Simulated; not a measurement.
**ZnCl2: a single-point run**

Wanted: a converged single-point run for ZnCl2, and a check of what comes out. The structure is shown as the input types it.

The COD entry's cell or inner coordinates are ideal or old and differ from later refinements, so a difference from it is no clean test against experiment.

Computed with an electronic-structure code (density functional or hybrid calculation with the settings of its input, plane waves (as first typed), unless a step's input says otherwise).

4 further runs of the same task are left out: 4 that didn't finish.

## (1) The structure to begin with

The structure is trigonal, space group R-3m (No. 166). Conventional cell: a = 3.535 Å, b = 3.535 Å, c = 17.427 Å, α = 90.00°, β = 90.00°, γ = 120.00°. Around Zn (site symmetry -3m) lie 6 Cl at 2.45 Å. Cl (site symmetry 3m) is surrounded by 3 Zn at 2.45 Å.

Structure file:

```cif
data_structure
_symmetry_space_group_name_H-M 'P 1'
_symmetry_Int_Tables_number 1
_cell_length_a 6.1571
_cell_length_b 6.1571
_cell_length_c 6.1571
_cell_angle_alpha 33.360
_cell_angle_beta 33.360
_cell_angle_gamma 33.360
_cell_volume 62.85
loop_
_atom_site_label
_atom_site_type_symbol
_atom_site_fract_x
_atom_site_fract_y
_atom_site_fract_z
_atom_site_occupancy
Zn1 Zn 0.00000 0.00000 0.00000 1
Cl1 Cl 0.25512 0.25512 0.25512 1
Cl2 Cl 0.74488 0.74488 0.74488 1
```

## (2) The run

Contents of input.yaml:

```yaml
crystal:
  lattice:
    - [1.767269164, 1.0203333276, 5.8091231934]
    - [-1.767269164, 1.0203333276, 5.8091231934]
    - [0.0, -2.0406666551, 5.8091231934]
  atoms:
    - { symbol: Zn, position: [0.0, 0.0, 0.0] }
    - { symbol: Cl, position: [0.2551240661, 0.2551240661, 0.2551240661] }
    - { symbol: Cl, position: [0.7448759339, 0.7448759339, 0.7448759339] }
kpoints:
  mp_grid: { grid: [1, 1, 1] }
hamiltonian:
  xc: pbesol
scf:
  occupations: { method: fixed }
  n_extra_bands: 4
output:
  forces: true
  stress: true
  eigenvalues: true
```

Run with:

```sh
dft run input.yaml --threads 4 --pin off --max-ram 3686MiB --backend cpu --events-out ev --progress --plain --runs-dir out
```

What happens when this is run?

The run converged and reported no error. It gives a pressure of 30 GPa, which is large; a structure far from rest gives such values too, whatever the setting.

Look at the input: kpoints.mp_grid.grid is [1, 1, 1]. Band dispersion is ignored when only one k-point is used.

The test: set kpoints.mp_grid.grid to [6, 6, 6].

Timing: of two timed runs behind this (inputs of 3 atoms), the shorter took 0.42 s of wall time and the longer 0.84 s, on 4 threads (processor not recorded). For example: PBEsol single point, 0.84 s. The program was a development build.
